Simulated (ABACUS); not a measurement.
**Zr: relaxation of cell and atoms with r2SCAN**

The system is Zr.

```xyz
1
Lattice="-1.8100 1.8100 1.8100 1.8100 -1.8100 1.8100 1.8100 1.8100 -1.8100" Properties=species:S:1:pos:R:3 pbc="T T T"
Zr    0.0000    0.0000    0.0000
```

This isn't the form of Zr at room conditions, which is hcp.

```json
{
  "Program": "ABACUS 3.10.1",
  "Task": "relaxation of cell and atoms",
  "Functional": "r2SCAN",
  "Potentials or basis": "SG15 ONCV 1.2 PBE",
  "Cutoff": "898 eV",
  "Density cutoff": "3592 eV",
  "Basis": "plane waves",
  "k mesh": "7 × 7 × 7",
  "Occupations": "fermi-dirac, width 0.05 eV",
  "Spin": "no spin polarisation",
  "Radial cutoff of the potentials (pseudo_rcut)": "7 bohr",
  "Max steps of the relaxation": "60",
  "Force threshold": "0.01 eV/Å",
  "Optimiser": "cg",
  "Stress threshold": "0.5 kbar",
  "SCF threshold on the density": "1e-08",
  "Max SCF steps": "100",
  "Eigensolver": "dav",
  "Mixing": "broyden",
  "Mixing share": "0.7",
  "Symmetry key": "1",
  "Bands": "10"
}
```

* Relaxed volume: 23.53 Å³/atom
* Relaxed cell: a = 3.127 Å, b = 3.127 Å, c = 3.127 Å, α = 109.47°, β = 109.47°, γ = 109.47°
* Space group after relaxing (to 0.05 Å): Im-3m (No. 229)
* Energy gained by relaxing: 0.4 meV/atom
* Ionic steps: 3
* Pressure after relaxing: 0.0 GPa
* Band gap on the k mesh: none (metal or under the smearing width)

Step by step:
```
step  energy change (eV)  largest force (eV/Å)  pressure (GPa)  volume (Å³)
   1              0.0000                0.0000           -0.69        23.72
   2             -0.0001                0.0000            0.63        23.36
   3             -0.0004                0.0000            0.00        23.53
```

Final structure:
```
CELL_PARAMETERS angstrom
-1.80514 1.80514 1.80514
1.80514 -1.80514 1.80514
1.80514 1.80514 -1.80514
ATOMIC_POSITIONS crystal
Zr 0.00000 0.00000 0.00000
```

Levels at points of the mesh, in eV from the Fermi level:
```tsv
k point	band 3	band 4	band 5	band 6	band 7	band 8	band 9	band 10
(0.00, 0.00, 0.00)	-27.22	-27.22	-5.84	1.30	1.30	1.30	3.80	3.80
```

Wall time 13 s on 4 MPI ranks on Intel(R) Xeon(R) Platinum 8375C CPU @ 2.90GHz (Ice Lake), on a shared host, peak memory 0.36 GiB a rank.

Caveat: the potentials were made for another functional, which shifts forces and pressure.
